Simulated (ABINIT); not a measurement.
The system is TiS.

```
CELL_PARAMETERS angstrom
3.26717 0.00000 0.00000
-1.63359 2.82945 0.00000
0.00000 0.00000 3.21706
ATOMIC_POSITIONS crystal
Ti 0.66667 0.33333 0.00000
S 0.00000 0.00000 0.50000
```

The cell comes from a database or a generator and needn't be the stable form of this composition.

Base run:

```yaml
Program: ABINIT 10.8.3 (patched build)
Functional: revPBE
Potentials_or_basis: JTH PAW PBE v2.0
Cutoff: 653 eV
k_mesh: 9 × 9 × 8
Occupations: fermi-dirac, width 0.05 eV
Spin: no spin polarisation
```

Its results: band gap on the k mesh none (metal or under the smearing width); pressure 2.7 GPa.

Task: After a change of settings the same cell gave: band gap on the k mesh none (metal or under the smearing width); pressure 3.5 GPa. Which change was it?
A. functional from revPBE to AM05
B. functional from revPBE to RPBE
C. functional from revPBE to PBEsol
D. functional from revPBE to LDA

Result: B.

Caveats: the PAW data sets were made with another functional, which shifts forces and pressure a little.

Runs at the PBE level aren't shown here.

Timing: 8 timed runs behind this (inputs of 2 atoms) took 29 to 39 s of wall time each (median 36 s), on one thread of Arm Neoverse V1. Of these: LDA single point, 29 s; RPBE single point, 34 s; AM05 single point, 36 s; PBEsol single point, 36 s; revPBE single point, 37 s. This isn't a like-for-like benchmark. The hosts were shared with other jobs.
